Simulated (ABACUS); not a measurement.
# RuN (F-43m) in ABACUS: reference runs

Reference runs on RuN: the cell as given and a disturbed copy.

Everything below comes from runs of ABACUS 3.10.1. Logs are shortened: lines on timing, memory, paths and dates and some standing lists are left out, and cuts for length are marked.

**1. Starting point**

Symmetry: F-43m, No. 216, cubic system. Conventional cell: a = 4.564 Å, b = 4.564 Å, c = 4.564 Å, α = 90.00°, β = 90.00°, γ = 90.00°. Ru (site symmetry -43m) has 4 N at 1.98 Å as nearest neighbours. N (site symmetry -43m) has 4 Ru at 1.98 Å as nearest neighbours.

The cell comes from a database or a generator and needn't be the stable form of this composition.

**2. Single point, PBE**

INPUT

```
INPUT_PARAMETERS
suffix              RuN
calculation         scf
basis_type          pw
pseudo_dir          ./
symmetry            1
dft_functional      pbe
ecutwfc             84
pseudo_rcut         10
nspin               1
nbands              15
ks_solver           dav
smearing_method     fd
smearing_sigma      0.00367493
scf_thr             1e-08
scf_nmax            100
mixing_type         broyden
mixing_beta         0.7
cal_force           1
cal_stress          1
kpar                4
```

STRU

```
ATOMIC_SPECIES
Ru 101.0700 Ru.upf
N 14.0070 N.upf

LATTICE_CONSTANT
1.8897261246

LATTICE_VECTORS
0.0000000000 2.2821370000 2.2821370000
2.2821370000 0.0000000000 2.2821370000
2.2821370000 2.2821370000 0.0000000000

ATOMIC_POSITIONS
Direct

Ru
0.0
1
0.0000000000 0.0000000000 0.0000000000 1 1 1

N
0.0
1
0.2500000000 0.2500000000 0.2500000000 1 1 1
```

KPT

```
K_POINTS
0
Gamma
10 10 10 0 0 0
```

Potentials or basis: PseudoDojo NC SR 0.4.1 PBE standard, plane waves.

Command:

```console
> OMP_NUM_THREADS=1 mpirun -np 4 abacus > log
```

running log:

```text
ABACUS v3.10.1

               Atomic-orbital Based Ab-initio Computation at UStc

 ------------------------------------------------------------------------------------

 READING GENERAL INFORMATION
                           global_out_dir = OUT.RuN/
                           global_in_card = INPUT
                               pseudo_dir = ./
                              orbital_dir =
                                    DSIZE = 4
                                    GSIZE = 1

 READING UNITCELL INFORMATION
                                    ntype = 2
                  lattice constant (Bohr) = 1.88973
              lattice constant (Angstrom) = 1

 READING ATOM TYPE 1
                               atom label = Ru
                      L=0, number of zeta = 1
                      L=1, number of zeta = 1
                      L=2, number of zeta = 1
             number of atom for this type = 1

 READING ATOM TYPE 2
                               atom label = N
                      L=0, number of zeta = 1
                      L=1, number of zeta = 1
                      L=2, number of zeta = 1
             number of atom for this type = 1

                        TOTAL ATOM NUMBER = 2
DIRECT COORDINATES
    atom                   x                   y                   z     mag                  vx                  vy                  vz
taud_Ru1            0.0000000000        0.0000000000        0.0000000000  0.0000        0.0000000000        0.0000000000        0.0000000000
taud_N1            0.2500000000        0.2500000000        0.2500000000  0.0000        0.0000000000        0.0000000000        0.0000000000

                          Volume (Bohr^3) = 160.417
                             Volume (A^3) = 23.7714

 Lattice vectors: (Cartesian coordinate: in unit of a_0)
                   +0            +2.28214            +2.28214
             +2.28214                  +0            +2.28214
             +2.28214            +2.28214                  +0
 Reciprocal vectors: (Cartesian coordinate: in unit of 2 pi/a_0)
            -0.219093           +0.219093           +0.219093
            +0.219093           -0.219093           +0.219093
            +0.219093           +0.219093           -0.219093
 The esolver type has been set to : ksdft_pw

                PAO radial cut off (Bohr) = 10

 Read in pseudopotential file is Ru.upf
                     pseudopotential type = NC
          exchange-correlation functional = PBE
                 nonlocal core correction = 1
                        valence electrons = 16
                                     lmax = 2
[... 208 lines left out ...]
       max mesh points in Pseudopotential = 1001
     dq(describe PAO in reciprocal space) = 0.01
                                    max q = 1104

 number of pseudo atomic orbitals for Ru is 4
WARNING: norm of atomic wavefunction # 3 of atomic type Ru is 0.999995, renormalized
WARNING: norm of atomic wavefunction # 4 of atomic type Ru is 0.999648, renormalized

 number of pseudo atomic orbitals for N is 2
WARNING: norm of atomic wavefunction # 2 of atomic type N is 0.999999, renormalized

 -------------------------------------------
 SELF-CONSISTENT
 -------------------------------------------
                                 init_chg = atomic

 PW ALGORITHM --------------- ION=   1  ELEC=   1--------------------------------

 Density error is 0.825435919084
                          Error Threshold = 0.01
----------------------------------------------------------
     Energy           Rydberg                 eV
----------------------------------------------------------
 E_KohnSham     -222.4304559621      -3026.3216098226
 E_Harris       -226.8417859706      -3086.3408336961
 E_Fermi        1.2380844459         16.8450030691
----------------------------------------------------------
[... 87 lines left out ...]
 Density error is 1.03716750222e-09
                          Error Threshold = 5.85788045625e-11
----------------------------------------------------------
     Energy           Rydberg                 eV
----------------------------------------------------------
 E_KohnSham     -222.8727093940      -3032.3387764563
 E_KS(sigma->0) -222.8722257285      -3032.3321958502
 E_Harris       -222.8724601765      -3032.3353856789
 E_band         -10.2724395064       -139.7637096471
 E_one_elec     -61.3709340130       -834.9943941592
 E_Hartree      42.8958585004        583.6280962073
 E_xc           -40.1510340891       -546.2828442036
 E_Ewald        -164.2456324614      -2234.6764730885
 E_entropy(-TS) -0.0009673309        -0.0131612123
 E_descf        0.0000000000         0.0000000000
 E_exx          0.0000000000         0.0000000000
 E_Fermi        1.1952247792         16.2618673877
----------------------------------------------------------

 charge density convergence is achieved
 final etot is -3032.3387765 eV
 EFERMI = 16.261867388 eV

 STATE ENERGY(eV) AND OCCUPATIONS    NSPIN == 1
 1/12 kpoint (Cartesian) = 0.0000 0.0000 0.0000 (2085 pws)
       1       -56.9075     0.00200000
       2       -26.8670     0.00200000
       3       -26.8670     0.00200000
       4       -26.8670     0.00200000
       5      -0.413625     0.00200000
       6        9.36306     0.00200000
       7        9.36306     0.00200000
       8        9.36306     0.00200000
       9        14.6816     0.00200000
      10        14.6816     0.00200000
      11        17.5947    5.29843e-15
      12        20.6308    2.25185e-41
      13        20.6308    2.25185e-41
      14        20.6308    2.25185e-41
      15        31.0820        0.00000
[... 71 lines left out ...]
       2       -27.0748     0.00800000
       3       -26.8978     0.00800000
       4       -26.8978     0.00800000
       5       0.515246     0.00800000
       6        9.97228     0.00800000
       7        10.0153     0.00800000
       8        10.0153     0.00800000
       9        15.1722     0.00800000
      10        15.1722     0.00800000
      11        15.5637     0.00799999
      12        18.8802    1.44721e-25
      13        18.8802    1.44721e-25
      14        22.7420    4.14198e-59
      15        25.1915    2.19557e-80

[... levels at 6 further k points ...]

------------------------------------------------------------------------------------------
 TOTAL-FORCE (eV/Angstrom)
------------------------------------------------------------------------------------------
                       Ru1         0.0000000000         0.0000000000         0.0000000000
                        N1         0.0000000000         0.0000000000         0.0000000000
------------------------------------------------------------------------------------------

----------------------------------------------------------------
 TOTAL-STRESS (KBAR)
----------------------------------------------------------------
       -21.9433179706        -0.0000000000        -0.0000000000
        -0.0000000000       -21.9433179706         0.0000000000
        -0.0000000000         0.0000000000       -21.9433179706
----------------------------------------------------------------
 TOTAL-PRESSURE: -21.943318 KBAR

 --------------------------------------------
 !FINAL_ETOT_IS -3032.3387764563008204 eV
 --------------------------------------------
```

stdout:

```text
ABACUS v3.10.1

               Atomic-orbital Based Ab-initio Computation at UStc

%%%%%%%%%%%%%%%%%%%%%%%%%%%%%%%%%%%%%%%%%%%%%%%%%%%%%%%%%%%%%%%%%%%%%%%%%%%%%%%%%%%%%%%%%%%%%%%%%%%%%%%%%
 Warning: the number of valence electrons in pseudopotential > 8 for Ru: [Kr] 4d7 5s1
[... 35 lines left out ...]
 TOTAL-STRESS (KBAR)
----------------------------------------------------------------
       -21.9433179706        -0.0000000000        -0.0000000000
        -0.0000000000       -21.9433179706         0.0000000000
        -0.0000000000         0.0000000000       -21.9433179706
----------------------------------------------------------------
 TOTAL-PRESSURE: -21.943318 KBAR
```

Run time: 17 s. Hardware: 4 MPI ranks of AMD EPYC 7R43 (Zen 3), shared host; peak memory 0.28 GiB.

Results:

```
Free energy            : -3032.3388 eV
Pressure               : -2.2 GPa
Band gap on the k mesh : none (metal or under the smearing width)
```

**3. Single point, PBE (atoms moved at random, drawn with an rms of 0.05 Å)**

Changes to INPUT since step 2:

```diff
@@ -20,2 +20,4 @@
 cal_stress          1
-kpar                4
+out_chg             1
+out_pot             2
+out_elf             1
```

Changes to STRU since step 2:

```diff
@@ -18,3 +18,3 @@
 1
-0.0000000000 0.0000000000 0.0000000000 1 1 1
+-0.0159010000 0.0043130000 0.0126370000 1 1 1
 
@@ -23,2 +23,2 @@
 1
-0.2500000000 0.2500000000 0.2500000000 1 1 1
+0.2440090000 0.2627910000 0.2465250000 1 1 1
```

KPT is that of step 2.

Potentials or basis: PseudoDojo NC SR 0.4.1 PBE standard, plane waves.

Command:

```console
> OMP_NUM_THREADS=1 mpirun -np 4 abacus > log
```

Run time: 2.6 min. Hardware: 4 MPI ranks of AMD EPYC 7R43 (Zen 3), shared host; peak memory 0.52 GiB.

It converged, with:

```yaml
Free_energy: -3032.3257 eV
Pressure: -2.0 GPa
Largest_force: 0.547 eV/Å
Band_gap_on_the_k_mesh: none (metal or under the smearing width)
```

Forces on the atoms (eV/Å):
```
Ru  -0.185 -0.141  0.495
N    0.185  0.141 -0.495
```

Stress tensor (GPa, compression positive):
```
-1.93 -3.16  0.89
-3.16 -1.90  1.18
 0.89  1.18 -2.18
```

Levels at points of the mesh, in eV from the Fermi level:
| k point | band 7 | band 8 | band 9 | band 10 | band 11 | band 12 | band 13 |
| --- | --- | --- | --- | --- | --- | --- | --- |
| (0.00, 0.00, 0.00) | -6.95 | -6.76 | -1.59 | -1.59 | 1.30 | 4.08 | 4.44 |
| (0.50, 0.00, 0.00) | -6.17 | -6.12 | -1.20 | -1.04 | -0.85 | 2.37 | 2.47 |
| (0.00, 0.50, 0.00) | -6.18 | -6.13 | -1.21 | -1.03 | -0.82 | 2.40 | 2.50 |
| (0.50, 0.50, 0.00) | -4.82 | -4.49 | -2.67 | -0.63 | 0.30 | 0.54 | 0.87 |
| (0.00, 0.00, 0.50) | -6.42 | -6.30 | -1.13 | -1.04 | -0.46 | 2.89 | 2.93 |
| (0.50, 0.00, 0.50) | -4.70 | -4.61 | -2.65 | -0.63 | 0.28 | 0.66 | 0.75 |
| (0.00, 0.50, 0.50) | -4.72 | -4.60 | -2.66 | -0.63 | 0.29 | 0.64 | 0.76 |
| (0.50, 0.50, 0.50) | -6.26 | -6.24 | -1.21 | -1.01 | -0.65 | 2.60 | 2.70 |
